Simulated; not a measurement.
# BeSe: energy along a strain

BeSe, F-43m, a = 5.070 Å (as given, not relaxed at this level: 0.6 GPa). The program: LDA, PAW, 420 eV, Γ-centred 10×10×10 mesh on 2 atoms, Gaussian smearing 0.05 eV; no spin polarisation. Cell vectors (Å): 0.000 2.535 2.535; 2.535 0.000 2.535; 2.535 2.535 0.000. The cell is strained by x per cent times the pattern (0 0 0 0 0 1) in the order xx yy zz yz xz xy (engineering shears), with fractional coordinates held. y is the free energy over the start, V0 = 16.290 Å³/atom. Symmetry makes y even in x. Points with a strain past 8.5 % were computed too (4) and aren't used here.

```tsv
x (%)	y (meV/atom)
-7.50	25.35
0.00	0.00
1.87	1.57
3.75	6.31
5.62	?
```

**Question.** Fit y = c2 x² + c4 x⁴ to the other rows, get the stiffness along the pattern, and predict the missing energy.

**Answer.** Least squares on the rows shown. y = 0.44813 x² + 4.5089×10⁻⁵ x⁴. The clamped-ion stiffness p·C·p = 2 × 4.481 eV × 160.2 / 16.290 Å³ = 88 GPa, which is C66 in these axes (C44 of the cubic crystal) (second derivative at the start, which stands under stress). At x = 5.62 the fit asked for gives 14.20 meV/atom. The run gave 14.19 meV/atom, so the fit is 0.01 meV/atom too high, a small miss on the scale of the series.

Run times: 9 of the runs behind this (LDA single point; inputs of 2 atoms) needed 1.8 to 6.7 s of wall time each (median 6.4 s), on one thread (processor not recorded). The program was a development build.
